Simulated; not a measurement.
# SrMn2P2 (P-3m1): single point with PBE

Aim: the single point of SrMn2P2 with PBE.

All numbers are computed with an electronic-structure code; they aren't measurements. Logs are shortened: lines on timing, memory, paths and dates and some standing lists are left out, and cuts for length are marked.

**Experimental background.**

From “First-order transitions at the Neel temperatures of trigonal SrMn2P2 and CaMn2P2 single crystals containing corrugated-honeycomb Mn sublattices”, 2021, arxiv:2105.02394, for a bulk crystal of SrMn2P2: band gap 0.124 ± 0.003 eV (from transport).

The results are compared with them further down.

## (1) Starting point

Symmetry: P-3m1, No. 164, trigonal system. The conventional cell has a = 3.852 Å, b = 3.852 Å, c = 7.126 Å, α = 90.00°, β = 90.00°, γ = 120.00°. Sr (site symmetry -3m) is surrounded by 6 P at 3.06 Å. Mn (site symmetry 3m) has 4 P at 2.27 to 2.32 Å as nearest neighbours. P (site symmetry 3m) has 4 Mn at 2.27 to 2.32 Å as nearest neighbours.

The cell is a database's computed one.

## (2) Single point, PBE, collinear spin, ferromagnetic start

input.yaml

```yaml
crystal:
  lattice:
    - [3.8517263772, 0.0, 0.0]
    - [-1.9258631886, 3.3356928911, 0.0]
    - [0.0, 0.0, 7.125747]
  atoms:
    - { symbol: Sr, position: [0.0, 0.0, 0.0] }
    - { symbol: Mn, position: [0.3333333333, 0.6666666667, 0.612226], spin: 5.5 }
    - { symbol: Mn, position: [0.6666666667, 0.3333333333, 0.387774], spin: 5.5 }
    - { symbol: P, position: [0.3333333333, 0.6666666667, 0.294059] }
    - { symbol: P, position: [0.6666666667, 0.3333333333, 0.705941] }
hamiltonian:
  xc: pbe
  pseudopotentials: { kind: paw }
magnetization:
  spin_polarized: true
kpoints:
  mp_grid: { grid: [8, 8, 4] }
scf:
  occupations: { method: fermi_dirac, width: 0.05 }
output:
  forces: true
  stress: true
  eigenvalues: true
```

Potentials or basis: built-in PAW.

The run is started by

```sh
> dft run input.yaml --threads 2 --pin off --max-ram 5120MiB --backend cpu --events-out ev --progress --plain --runs-dir out
```

The log of the run:

```text
Warning: where an SCF of this run starts from atoms to list the orders of its open shells, Mn (sites 1, 2, from 0) starts with 5.00 μB on its 3d shell, in the place of the 5.50 μB that the deck gives it: its open shells can hold no more by Hund's first rule. To start from spheres of the given moment, type scf.initial_density.shell_occupations: []
Warning: RAYON_NUM_THREADS=2 ignored (pool sized by the plan → 2); use --threads N
Engine: dft, aarch64-unknown-linux-gnu
Pseudopotentials: kind: paw
Pseudopotential: Sr, paw, valence charge 10, recommended cutoff 420 eV (normal), Sr.paw
Pseudopotential: Mn, paw, valence charge 15, recommended cutoff 420 eV (normal), Mn.paw
Pseudopotential: P, paw, valence charge 5, recommended cutoff 420 eV (normal), P.paw
Functional definition: PBE
  parameter kappa = 0.804
  parameter beta = 0.06672455060314922
  exchange = pbe_x(kappa = kappa, mu = beta*pi^2/3)
  correlation = pbe_c(beta = beta)
Crystal: 5 atoms, lattice volume = 91.553 Å³
Basis set: ecut = 420 eV, 1811 PW (Γ), exchange–correlation on 54×54×96 points (8 copies of the dense FFT grid, shifted against one another)
Bands: 37, of which v1, the nominal top of the filled ones, is band 25 counted from 1 (24 counted from 0)
Symmetry: 12 space group operations
Space group: P-3m1 (ITA 164), of the structure as read, at distance tolerance 4.5e-5 Å
Magnetic group: BNS 164.85 (UNI 1315), of the structure as read, at distance tolerance 4.5e-5 Å
k-points: 35 of 256
Non-local potential: Sr, projectors of the file, l = 0: 3, l = 1: 2, l = 2: 2
Non-local potential: Mn, projectors of the file, l = 0: 3, l = 1: 2, l = 2: 3, l = 3: 1
Non-local potential: P, projectors of the file, l = 0: 2, l = 1: 2, l = 2: 2
PAW form: soft (Blöchl's): semilocal exchange-correlation on the pseudo side does not see the compensation charge
PAW one-centre angular grid: Sr, 110 points (default); XC on 64 Gauss nodes
PAW one-centre angular grid: Mn, 590 points (default); XC on 64 Gauss nodes
PAW one-centre angular grid: P, 110 points (default); XC on 64 Gauss nodes
Initial density: superposition of atomic densities (chi_scale 0.1, normalization cell, long waves kept (reshape's long-wave potential 0.15 eV rms))
Starting moments: Σ|m| = 11 μB on 2 of 5 sites
Initial wavefunctions: pseudopotential atomic-orbital guess
Functional: x = pbe(κ = 0.804, μ = 0.2195149727645171), c = pbe(β = 0.06672455060314922)
SCF iter   1: F=—  HF=-12859.510057 eV  |F-HF|=—  |Δ(HF+E_count)|=         —  Δρ=1.60e-1 (↑1.60e-1 ↓1.00e-1)  dr2=1.06e1  dr2_m=1.39e1  M=4.425 μB ∫|m|=5.174 μB  β_m=0.30  ethr=3.10e-3  ⟨swp⟩=10.5  Hψ=14489  notcnv=0  defer=1
Mixer restart at iter 1: flushing history
preconditioner: auto → Kerker (q_TF=auto, 2.467 Å⁻¹)  [metal: Δε(μ)=0.011 eV  Ē_g=9.979 eV  σ=0.050 eV  W_gap=0.05  n_scr=22 (ndim 8)  ℏωp=22.0 eV  f_vac=0.000  D(μ)=4.07/eV (n_scr^D=36)]
spin=Collinear: Kerker preconditioning applied to the charge; magnetization (m = ρ↑ − ρ↓) channel mixes plain (no charge-response kernel on spin).
SCF iter   2: F=—  HF=-12856.043546 eV  |F-HF|=—  |Δ(HF+E_count)|=    3.47e0  Δρ=7.43e-2 (↑7.43e-2 ↓7.36e-2)  dr2=2.86e0  dr2_m=4.42e0  M=5.055 μB ∫|m|=5.722 μB  β_m=0.46  ethr=3.10e-3  ⟨swp⟩=3.3  Hψ=5107  notcnv=0  defer=225
SCF iter   3: F=—  HF=-12856.322350 eV  |F-HF|=—  |Δ(HF+E_count)|=   2.79e-1  Δρ=4.62e-2 (↑4.62e-2 ↓4.17e-2)  dr2=4.98e-1  dr2_m=1.57e0  M=4.494 μB ∫|m|=5.156 μB  β_m=0.59  ethr=3.10e-3  ⟨swp⟩=2.6  Hψ=4143  notcnv=0  defer=235
SCF iter   4: F=—  HF=-12856.527370 eV  |F-HF|=—  |Δ(HF+E_count)|=   2.05e-1  Δρ=7.22e-3 (↑5.78e-3 ↓7.22e-3)  dr2=3.66e-1  dr2_m=3.73e-3  M=4.257 μB ∫|m|=4.864 μB  β_m=0.80  ethr=9.95e-4  ⟨swp⟩=3.2  Hψ=4458  notcnv=0  defer=250
SCF iter   5: F=—  HF=-12856.457232 eV  |F-HF|=—  |Δ(HF+E_count)|=   7.01e-2  Δρ=7.69e-3 (↑7.69e-3 ↓4.50e-3)  dr2=1.02e-1  dr2_m=2.45e-3  M=4.097 μB ∫|m|=4.645 μB  β_m=0.90  ethr=7.32e-4  ⟨swp⟩=3.1  Hψ=4303  notcnv=0  defer=241
SCF iter   6: F=—  HF=-12856.472427 eV  |F-HF|=—  |Δ(HF+E_count)|=         —  Δρ=3.81e-3 (↑3.81e-3 ↓8.48e-4)  dr2=1.14e-2  dr2_m=3.01e-3  M=4.173 μB ∫|m|=4.731 μB  β_m=0.90  ethr=2.05e-4  ⟨swp⟩=2.2  Hψ=3942  notcnv=0  defer=250
Mixer restart at iter 6: flushing history
SCF iter   7: F=—  HF=-12856.476994 eV  |F-HF|=—  |Δ(HF+E_count)|=   4.57e-3  Δρ=3.86e-3 (↑3.86e-3 ↓8.54e-4)  dr2=1.43e-2  dr2_m=2.25e-3  M=4.228 μB ∫|m|=4.786 μB  β_m=0.67  ethr=2.28e-5  ⟨swp⟩=2.3  Hψ=4954  notcnv=0  defer=250
SCF iter   8: F=—  HF=-12856.473095 eV  |F-HF|=—  |Δ(HF+E_count)|=   3.90e-3  Δρ=3.97e-4 (↑3.97e-4 ↓2.70e-4)  dr2=4.23e-4  dr2_m=1.50e-5  M=4.197 μB ∫|m|=4.754 μB  β_m=0.84  ethr=2.28e-5  ⟨swp⟩=2.4  Hψ=4303  notcnv=0  defer=250
SCF iter   9: F=—  HF=-12856.473163 eV  |F-HF|=—  |Δ(HF+E_count)|=   6.83e-5  Δρ=3.33e-4 (↑3.33e-4 ↓1.39e-4)  dr2=1.88e-4  dr2_m=1.10e-5  M=4.196 μB ∫|m|=4.753 μB  β_m=0.92  ethr=8.46e-7  ⟨swp⟩=1.9  Hψ=3087  notcnv=0  defer=250
SCF iter  10: F=—  HF=-12856.473160 eV  |F-HF|=—  |Δ(HF+E_count)|=   3.35e-6  Δρ=5.09e-5 (↑5.09e-5 ↓3.35e-5)  dr2=1.01e-5  dr2_m=1.24e-7  M=4.193 μB ∫|m|=4.749 μB  β_m=0.96  ethr=3.76e-7  ⟨swp⟩=2.1  Hψ=3334  notcnv=0  defer=250
SCF iter  11: F=—  HF=-12856.473129 eV  |F-HF|=—  |Δ(HF+E_count)|=   3.08e-5  Δρ=1.58e-5 (↑1.58e-5 ↓1.42e-5)  dr2=1.04e-6  dr2_m=4.01e-9  M=4.192 μB ∫|m|=4.749 μB  β_m=0.98  ethr=2.02e-8  ⟨swp⟩=2.0  Hψ=3361  notcnv=0  defer=250
SCF iter  12: F=—  HF=-12856.473129 eV  |F-HF|=—  |Δ(HF+E_count)|=   1.99e-7  Δρ=9.71e-6 (↑9.71e-6 ↓7.56e-6)  dr2=3.86e-7  dr2_m=1.34e-9  M=4.193 μB ∫|m|=4.749 μB  β_m=0.99  ethr=2.08e-9  ⟨swp⟩=1.8  Hψ=2907  notcnv=0  defer=250
SCF iter  13: F=—  HF=-12856.473129 eV  |F-HF|=—  |Δ(HF+E_count)|=   2.21e-8  Δρ=2.87e-6 (↑2.87e-6 ↓1.46e-6)  dr2=2.32e-8  dr2_m=6.36e-10  M=4.193 μB ∫|m|=4.749 μB  β_m=0.99  ethr=7.72e-10  ⟨swp⟩=2.2  Hψ=3044  notcnv=0  defer=250
SCF iter  14: F=-12856.473129 eV  HF=-12856.473129 eV  |F-HF|=2.90e-9  |Δ(HF+E_count)|=   2.58e-9  Δρ=8.91e-7 (↑7.86e-7 ↓8.91e-7)  dr2=3.31e-9  dr2_m=1.04e-11  M=4.193 μB ∫|m|=4.749 μB  ethr=4.63e-11  ⟨swp⟩=11.4  Hψ=12702  notcnv=0
SCF 1 converged in 14 iterations: F = -12856.473129 eV  dr2 = 3.31e-9
SCF converged after 14 iterations
Magnetization: 4.1928 μB (27.0964 up, 22.9036 down)
Absolute magnetization: 4.7499 μB (∫|ρ↑−ρ↓|, with the PAW one-centre terms)
Spin contamination: 0.1512 ħ² per cell (⟨S²⟩ above its minimum at these occupations)
Per-site moments (μB) at R_I (Å): [(0.0037896564181022704, 1.2603832548045872), (1.9976726875436435, 0.9352107376214625), (1.997672687543644, 0.9352107376214625), (-0.08590191659168918, 0.9352107376214625), (-0.08590191659168983, 0.9352107376214625)]
Free energy (F): -12856.473129 eV
Harris-Foulkes:  -12856.473129 eV  (|F-HF|=2.90e-9)
Internal energy: -12856.444575 eV  (E = F + TS)
E sigma→0 (E₀):  -12856.458852 eV
Entropy (-TS):   -0.028554 eV (-5.711 meV/atom)
Fermi energy:    10.949251 eV
--- Per-component energies (eV) ---
  E_band       = -611.374219
  E_kinetic    = 1004.310218
  E_local      = -6413.837656  (includes V_loc(G=0)·N_el)
  E_nonlocal   = 752.647088
  E_hartree    = 2639.749237
  E_xc         = -527.095947
  E_vxc        = -579.225092  (∫ρ·V_xc dr)
  E_paw        = -6434.323834  (= ΣΔE_a)
  E_vpaw       = -654.761917  (= ΣTr[D̂ρ^β])
  E_aug_tail   = -0.000014  (compensation charges beyond the density's cutoff)
  E_ewald      = -3877.893667
  E_smearing   = -0.028554  (= −TS)
  E_closure    = -0.000000  (closes the sum)
  Σ components = -12856.473129   (vs F -12856.473129, Δ=0.00e0)
--- Forces (eV/Å), atoms counted from 1 ---
  atom   1  Sr    -0.00000000    -0.00000000     0.00000000
  atom   2  Mn     0.00000000    -0.00000000    -0.06594407
  atom   3  Mn     0.00000000     0.00000000     0.06594407
  atom   4  P      0.00000000     0.00000000    -0.00106778
  atom   5  P      0.00000000     0.00000000     0.00106778
  max |Σ_I F_I| component: 1.16e-18 eV/Å
--- Stress (GPa, compression-positive) ---
       -0.346398       0.000000       0.000000
        0.000000      -0.346398       0.000000
        0.000000       0.000000      -0.343249
  P = ⅓ Tr σ = -0.3453 GPa (-3.453 kbar)
--- Band table (eV; the first three rows and the last of 70) ---
  k-point 0 ↑: bands = ["-69.1762", "-69.1539", "-38.0236", "-38.0236", "-37.9639", "-37.9639", "-37.8248", "-37.7648", "-23.9779", "-6.1923", "-5.8934", "-5.8934", "-0.8906", "0.5348", "6.0164", "7.0024", "7.0024", "7.0942", "7.2881", "7.2881", "9.0654", "9.0654", "9.5937", "10.1397", "10.1397", "12.3334", "12.3334", "12.3905", "13.1830", "13.5711", "13.5711", "14.5923", "15.0631", "15.0631", "15.4048", "15.4048", "15.4393"]
  k-point 1 ↑: bands = ["-69.1762", "-69.1539", "-38.0236", "-38.0236", "-37.9639", "-37.9639", "-37.8248", "-37.7648", "-23.9779", "-6.1973", "-5.8934", "-5.8934", "-0.7513", "0.3467", "6.0922", "6.9718", "6.9718", "7.1749", "7.3204", "7.3204", "9.0983", "9.0983", "9.5951", "10.1059", "10.1059", "11.6055", "12.4114", "12.4114", "13.2379", "13.2379", "14.0776", "14.8705", "15.1128", "15.1128", "15.2885", "15.8828", "15.8828"]
  k-point 2 ↑: bands = ["-69.1762", "-69.1539", "-38.0236", "-38.0236", "-37.9639", "-37.9639", "-37.8248", "-37.7648", "-23.9779", "-6.2023", "-5.8934", "-5.8934", "-0.5437", "0.0923", "6.1610", "6.9460", "6.9460", "7.2692", "7.3481", "7.3481", "9.1326", "9.1326", "9.6018", "10.0714", "10.0714", "11.1551", "12.5637", "12.5637", "12.8989", "12.8989", "14.5444", "15.0108", "15.0889", "15.0889", "15.5559", "16.6951", "16.6951"]
  k-point 34 ↓: bands = ["-66.8651", "-66.8617", "-35.7749", "-35.7684", "-35.6815", "-35.6267", "-35.6159", "-35.5926", "-23.9302", "-6.3052", "-6.1632", "-6.0247", "0.5673", "0.7931", "6.4192", "6.5331", "7.3834", "7.4113", "8.0995", "8.1838", "9.8676", "10.3207", "10.6700", "10.7651", "11.4205", "11.8946", "11.9838", "12.5403", "12.7750", "13.5100", "14.3830", "15.0064", "16.8864", "17.1631", "17.7108", "18.1359", "18.3374"]
```

It took 9.8 s on 2 threads of Arm Neoverse V2, shared host; peak memory 0.5 GiB.

What came out:

- Free energy: -12856.4731 eV
- Pressure: -0.3 GPa
- Largest force: 0.066 eV/Å
- Band gap on the k mesh: none (metal or under the smearing width)
- Net moment: 4.19 μB per cell
- Absolute moment: 4.75 μB per cell
- Site moments: Sr +0.00; Mn +2.00; P -0.09 μB

Forces on the atoms (eV/Å):
```
Sr   0.000  0.000  0.000
Mn   0.000  0.000 -0.066
Mn   0.000  0.000  0.066
P    0.000  0.000 -0.001
P    0.000  0.000  0.001
```

Levels at points of the mesh, in eV from the Fermi level:
Spin up:
| k point | band 25 | band 26 | band 27 | band 28 | band 29 | band 30 |
| --- | --- | --- | --- | --- | --- | --- |
| (0.00, 0.00, 0.00) | -0.81 | 1.38 | 1.38 | 1.44 | 2.23 | 2.62 |
| (0.00, 0.00, -0.50) | -0.88 | 0.21 | 1.61 | 1.61 | 1.95 | 1.95 |
| (0.00, -0.50, 0.00) | -0.97 | -0.87 | -0.79 | -0.70 | 0.05 | 1.45 |
| (0.00, -0.50, -0.50) | -0.97 | -0.95 | -0.90 | -0.51 | 0.87 | 1.87 |
Spin down:
```tsv
k point	band 19	band 20	band 21	band 22	band 23	band 24	band 25	band 26	band 27	band 28
(0.00, 0.00, 0.00)	-2.85	-2.85	-0.56	-0.56	0.55	0.92	0.92	1.73	2.58	2.58
(0.00, 0.00, -0.50)	-2.74	-2.74	-0.42	-0.42	0.76	0.76	0.76	0.95	2.27	2.27
(0.00, -0.50, 0.00)	-2.65	-2.36	-1.08	-0.78	-0.26	0.35	0.41	0.81	1.03	1.07
(0.00, -0.50, -0.50)	-2.58	-2.57	-0.88	-0.65	-0.38	-0.05	0.71	0.80	1.07	1.17
```

Caveat: only a ferromagnetic start was run, and an antiferromagnetic order may lie lower in energy.

## (3) Against experiment

Step 2. Measured gap of SrMn2P2: 0.124 eV (from transport; “First-order transitions at the Neel temperatures of trigonal SrMn2P2 and CaMn2P2 single crystals containing corrugated-honeycomb Mn sublattices”, 2021, arxiv:2105.02394). This calculation gives 0.00 eV (-0.12 eV). Spin-orbit coupling on Sr is left out. The value is that of PBE on a finite k mesh, which can miss the band edges, without temperature or zero-point motion. Semilocal functionals fall short of measured gaps as a rule. The run's magnetic order (collinear spin, ferromagnetic start) needn't be the measured crystal's. The cell is a database's relaxed one, not the measured one, which moves gaps too.
